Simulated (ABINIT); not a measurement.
# InSe (P6_3/mmc) in ABINIT: equation of state

How stiff is InSe in PBEsol, and what volume does it want? The cell is scaled to several volumes.

Everything below comes from runs of ABINIT 10.8.3 (patched build). Logs are shortened: lines on timing, memory, paths and dates and some standing lists are left out, and cuts for length are marked. The log counts tension as positive stress, the text compression.

## (1) Starting point

It takes space group P6_3/mmc (No. 194, hexagonal). The conventional cell has a = 4.050 Å, b = 4.050 Å, c = 16.930 Å, α = 90.00°, β = 90.00°, γ = 120.00°. In (site symmetry 3m) has 3 Se at 2.52 Å as nearest neighbours. Se (site symmetry 3m) has 3 In at 2.52 Å as nearest neighbours.

## (2) Equation of state, PBEsol

Input file run.abi:

```
ndtset 7
scalecart1 3*0.9795861087
scalecart2 3*0.9864848297
scalecart3 3*0.9932883884
scalecart4 3*1.0000000000
scalecart5 3*1.0066227096
scalecart6 3*1.0131594038
scalecart7 3*1.0196128224

pp_dirpath "./"
pseudos "In.GGA_PBE-JTH.xml, Se.GGA_PBE-JTH.xml"

acell 4.05 4.05 16.93 Angstrom
rprim
     1.0000000000     0.0000000000     0.0000000000
    -0.5000000000     0.8660254038     0.0000000000
     0.0000000000     0.0000000000     1.0000000000
ntypat 2
znucl 49 34
natom 8
typat 1 1 1 1 2 2 2 2
xred
     0.6666666667     0.3333333333     0.8430000000
     0.3333333333     0.6666666667     0.3430000000
     0.6666666667     0.3333333333     0.6570000000
     0.3333333333     0.6666666667     0.1570000000
     0.6666666667     0.3333333333     0.3980000000
     0.3333333333     0.6666666667     0.8980000000
     0.6666666667     0.3333333333     0.1020000000
     0.3333333333     0.6666666667     0.6020000000

ecut 22.0
pawecutdg 44.0
pawxcdev 0

kptopt 1
ngkpt 8 8 2
nshiftk 1
shiftk 0.0 0.0 0.0

ixc -116133

nband 46
occopt 3
tsmear 0.05 eV

nstep 100
tolvrs 1.0e-9

iomode 3
prtwf 0
prtden 0
prteig 0
prtebands 0
enunit 1
```

Potentials or basis: JTH PAW PBE v2.0.

The run is started by

```
> mpirun --bind-to none -np 4 abinit run.abi > log 2>&1
```

run.abo:

```text
.Version 10.8.3 of ABINIT
 DATASET    1 : space group P6_3/m m c (#194); Bravais hP (primitive hexag.)
================================================================================
 Values of the parameters that define the memory need for DATASET  1.
     intxc =       0    ionmov =       0      iscf =      17    lmnmax =      18
     lnmax =       6     mgfft =     135  mpssoang =       3    mqgrid =    9359
     natom =       8  nloc_mem =       2    nspden =       1   nspinor =       1
    nsppol =       1      nsym =      24    n1xccc =       1    ntypat =       2
    occopt =       3   xclevel =       2
       mpw =        7566          nfft =      138240          nkpt =          20
Pmy_natom=         2
 PAW method is used; the additional fine FFT grid is defined by:
   mgfftf=       192    nfftf =    442368
================================================================================
================================================================================
[... 77 lines left out ...]
================================================================================
 Values of the parameters that define the memory need for DATASET  7.
     intxc =       0    ionmov =       0      iscf =      17    lmnmax =      18
     lnmax =       6     mgfft =     144  mpssoang =       3    mqgrid =    9741
     natom =       8  nloc_mem =       2    nspden =       1   nspinor =       1
    nsppol =       1      nsym =      24    n1xccc =       1    ntypat =       2
    occopt =       3   xclevel =       2
       mpw =        8499          nfft =      186624          nkpt =          20
Pmy_natom=         2
 PAW method is used; the additional fine FFT grid is defined by:
   mgfftf=       200    nfftf =    460800
================================================================================
================================================================================

--------------------------------------------------------------------------------
------------- Echo of variables that govern the present computation ------------
--------------------------------------------------------------------------------
 -outvars: echo values of preprocessed input variables --------
            acell      7.6533908099E+00  7.6533908099E+00  3.1993063312E+01 Bohr
              amu      1.14820000E+02  7.89600000E+01
             ecut      2.20000000E+01 Hartree
           enunit           1
              ixc     -116133
           jdtset        1    2    3    4    5    6    7
         kptrlatt        8    0    0      0    8    0      0    0    2
          kptrlen1     5.99772426E+01
          kptrlen2     6.03996314E+01
          kptrlen3     6.08161938E+01
          kptrlen4     6.12271265E+01
          kptrlen5     6.16326160E+01
          kptrlen6     6.20328390E+01
          kptrlen7     6.24279632E+01
            natom           8
            nband          46
           ndtset           7
            ngfft1         32      32     135
            ngfft2         32      32     135
            ngfft3         36      36     144
            ngfft4         36      36     144
            ngfft5         36      36     144
            ngfft6         36      36     144
            ngfft7         36      36     144
          ngfftdg1         48      48     192
          ngfftdg2         48      48     192
          ngfftdg3         48      48     192
          ngfftdg4         48      48     192
          ngfftdg5         48      48     200
          ngfftdg6         48      48     200
          ngfftdg7         48      48     200
             nkpt          20
            nstep         100
             nsym          24
           ntypat           2
           occopt           3
        pawecutdg      4.40000000E+01 Hartree
         pawxcdev           0
           prtden           0
        prtebands           0
           prteig           0
            prtwf           0
            rprim1     9.7958610870E-01  0.0000000000E+00  0.0000000000E+00
                      -4.8979305435E-01  8.4834645534E-01  0.0000000000E+00
                       0.0000000000E+00  0.0000000000E+00  9.7958610870E-01
            rprim2     9.8648482970E-01  0.0000000000E+00  0.0000000000E+00
[... 16 lines left out ...]
                       0.0000000000E+00  0.0000000000E+00  1.0196128224E+00
          spgroup         194
           tolvrs      1.00000000E-09
           tsmear      1.83746611E-03 Hartree
            typat      1  1  1  1  2  2  2  2
           useylm           1
           xangst1     1.9836618701E+00  1.1452677147E+00  1.3980643148E+01
                      -4.3867873695E-17  2.2905354294E+00  5.6884467374E+00
                       1.9836618701E+00  1.1452677147E+00  1.0895946083E+01
                      -4.3867873695E-17  2.2905354294E+00  2.6037496728E+00
                       1.9836618701E+00  1.1452677147E+00  6.6005883425E+00
                      -4.3867873695E-17  2.2905354294E+00  1.4892784753E+01
                       1.9836618701E+00  1.1452677147E+00  1.6916080677E+00
                      -4.3867873695E-17  2.2905354294E+00  9.9838044778E+00
           xangst2     1.9976317801E+00  1.1533332460E+00  1.4079101625E+01
                       3.0847155727E-17  2.3066664921E+00  5.7285075412E+00
                       1.9976317801E+00  1.1533332460E+00  1.0972680626E+01
                       3.0847155727E-17  2.3066664921E+00  2.6220865422E+00
                       1.9976317801E+00  1.1533332460E+00  6.6470728904E+00
                       3.0847155727E-17  2.3066664921E+00  1.4997666974E+01
                       1.9976317801E+00  1.1533332460E+00  1.7035211930E+00
                       3.0847155727E-17  2.3066664921E+00  1.0054115276E+01
           xangst3     2.0114089865E+00  1.1612875198E+00  1.4176201946E+01
[... 80 lines left out ...]
                      -2.3690981233E-16  4.4768345341E+00  1.1118027022E+01
                       3.8770524350E+00  2.2384172671E+00  2.1296045929E+01
                      -2.3690981233E-16  4.4768345341E+00  5.0890094532E+00
                       3.8770524350E+00  2.2384172671E+00  1.2900801034E+01
                      -2.3690981233E-16  4.4768345341E+00  2.9107837510E+01
                       3.8770524350E+00  2.2384172671E+00  3.3062354410E+00
                      -2.3690981233E-16  4.4768345341E+00  1.9513271916E+01
            xcart7     3.9017477023E+00  2.2526750863E+00  2.7499113180E+01
                      -1.2257727856E-16  4.5053501726E+00  1.1188844390E+01
                       3.9017477023E+00  2.2526750863E+00  2.1431693190E+01
                      -1.2257727856E-16  4.5053501726E+00  5.1214244001E+00
                       3.9017477023E+00  2.2526750863E+00  1.2982973957E+01
                      -1.2257727856E-16  4.5053501726E+00  2.9293242747E+01
                       3.9017477023E+00  2.2526750863E+00  3.3272948332E+00
                      -1.2257727856E-16  4.5053501726E+00  1.9637563623E+01
             xred      6.6666666667E-01  3.3333333333E-01  8.4300000000E-01
                       3.3333333333E-01  6.6666666667E-01  3.4300000000E-01
                       6.6666666667E-01  3.3333333333E-01  6.5700000000E-01
                       3.3333333333E-01  6.6666666667E-01  1.5700000000E-01
                       6.6666666667E-01  3.3333333333E-01  3.9800000000E-01
                       3.3333333333E-01  6.6666666667E-01  8.9800000000E-01
                       6.6666666667E-01  3.3333333333E-01  1.0200000000E-01
                       3.3333333333E-01  6.6666666667E-01  6.0200000000E-01
            znucl       49.00000   34.00000

================================================================================

 chkinp: Checking input parameters for consistency, jdtset=   1.

 chkinp: Checking input parameters for consistency, jdtset=   2.
[... 48 lines left out ...]
- pspini: atom type   2  psp file is ./Se.GGA_PBE-JTH.xml
 Pseudopotential format is: paw10
 basis_size (lnmax)=  4 (lmn_size=  8), orbitals=   0   0   1   1
 Spheres core radius: rc_sph= 2.21132333
 Shapefunction is BESSEL type: shapef(r,l)=aa(1,l)*jl(q(1,l)*r)+aa(2,l)*jl(q(2,l)*r)
 Radius for shape functions =  2.00656599
 Compensation charge density is not taken into account in XC energy/potential

   1.72799344E+04                                ecore*ucvol(ha*bohr**3)
--------------------------------------------------------------------------------

================================================================================

--- !BeginCycle
iteration_state: {dtset: 1, }
solver: {iscf: 17, nstep: 100, nline: 4, wfoptalg: 10, }
tolerances: {tolvrs: 1.00E-09, }
...
[... 1670 lines left out ...]
-Cartesian components of stress tensor (GPa)         [Pressure=  1.8613E+00 GPa]
- sigma(1 1)= -3.56879018E+00  sigma(3 2)=  0.00000000E+00
- sigma(2 2)= -3.56879019E+00  sigma(3 1)=  0.00000000E+00
- sigma(3 3)=  1.55355073E+00  sigma(2 1)=  0.00000000E+00

== END DATASET(S) ==============================================================
================================================================================

 -outvars: echo values of variables after computation  --------
            acell      7.6533908099E+00  7.6533908099E+00  3.1993063312E+01 Bohr
           etotal1    -2.7054545776E+02
           etotal2    -2.7055503472E+02
           etotal3    -2.7056290447E+02
           etotal4    -2.7056924491E+02
           etotal5    -2.7057418916E+02
           etotal6    -2.7057790098E+02
           etotal7    -2.7058050554E+02
            fcart1    -4.8486004294E-28  3.8361336382E-28 -6.3971281128E-02
                       3.7711336673E-28 -1.1404721627E-28 -6.3971281128E-02
                      -7.7218451283E-28 -7.7759465640E-28  6.3971281128E-02
                       3.7711336673E-28  2.1772650379E-28  6.3971281128E-02
                      -5.3873338104E-29  4.6655679384E-28  4.7284085870E-02
                       3.7711336673E-28 -2.7993407630E-28  4.7284085870E-02
                       8.9788896840E-29  2.1772650379E-28 -4.7284085870E-02
                       8.9788896840E-29 -1.1404721627E-28 -4.7284085870E-02
            fcart2    -3.3881173128E-28 -6.4861167305E-28 -6.0202622950E-02
                       2.3181855298E-28  3.3974897160E-28 -6.0202622950E-02
[... 122 lines left out ...]
                      -1.2536727364E-16  2.3690388108E+00  5.8834065263E+00
                       2.0516477927E+00  1.1845194054E+00  1.1269382180E+01
                      -1.2536727364E-16  2.3690388108E+00  2.6929878269E+00
                       2.0516477927E+00  1.1845194054E+00  6.8268099051E+00
                      -1.2536727364E-16  2.3690388108E+00  1.5403204258E+01
                       2.0516477927E+00  1.1845194054E+00  1.7495844480E+00
                      -1.2536727364E-16  2.3690388108E+00  1.0325978801E+01
           xangst7     2.0647159654E+00  1.1920643184E+00  1.4551904005E+01
                      -6.4865102344E-17  2.3841286368E+00  5.9208814635E+00
                       2.0647159654E+00  1.1920643184E+00  1.1341163620E+01
                      -6.4865102344E-17  2.3841286368E+00  2.7101410781E+00
                       2.0647159654E+00  1.1920643184E+00  6.8702939431E+00
                      -6.4865102344E-17  2.3841286368E+00  1.5501316485E+01
                       2.0647159654E+00  1.1920643184E+00  1.7607285985E+00
                      -6.4865102344E-17  2.3841286368E+00  1.0391751140E+01
             xred      6.6666666667E-01  3.3333333333E-01  8.4300000000E-01
                       3.3333333333E-01  6.6666666667E-01  3.4300000000E-01
                       6.6666666667E-01  3.3333333333E-01  6.5700000000E-01
                       3.3333333333E-01  6.6666666667E-01  1.5700000000E-01
                       6.6666666667E-01  3.3333333333E-01  3.9800000000E-01
                       3.3333333333E-01  6.6666666667E-01  8.9800000000E-01
                       6.6666666667E-01  3.3333333333E-01  1.0200000000E-01
                       3.3333333333E-01  6.6666666667E-01  6.0200000000E-01
 Calculation completed.
```

Run time: 16 min. Hardware: 4 MPI ranks of Arm Neoverse V2, shared host; peak memory 1.2 GiB.

Results:

| Quantity | Value |
| --- | --- |
| Equilibrium volume | 33.27 Å³/atom (rough: see the caveat) |
| Bulk modulus at fixed shape and positions | 39 GPa (rough) |

Energy against volume, from the lowest point:
```csv
volume (Å³/atom),energy (meV/atom)
28.258,119.21
28.859,86.64
29.460,59.87
30.061,38.30
30.663,21.48
31.264,8.86
31.865,0.00
```

Caveat: pressures at fixed basis lie under the slope of the energies; the minimum lies near or beyond the end of the volumes run; the cell was scaled at fixed shape and fractional positions, which overstates the stiffness of a crystal with free parameters, most of all of layers and chains; the PAW data sets were made with another functional, which shifts forces and pressure a little; this functional lacks dispersion, which binds the layers, so the pressure and a relaxed spacing across them are unreliable; the atomic spheres overlap.
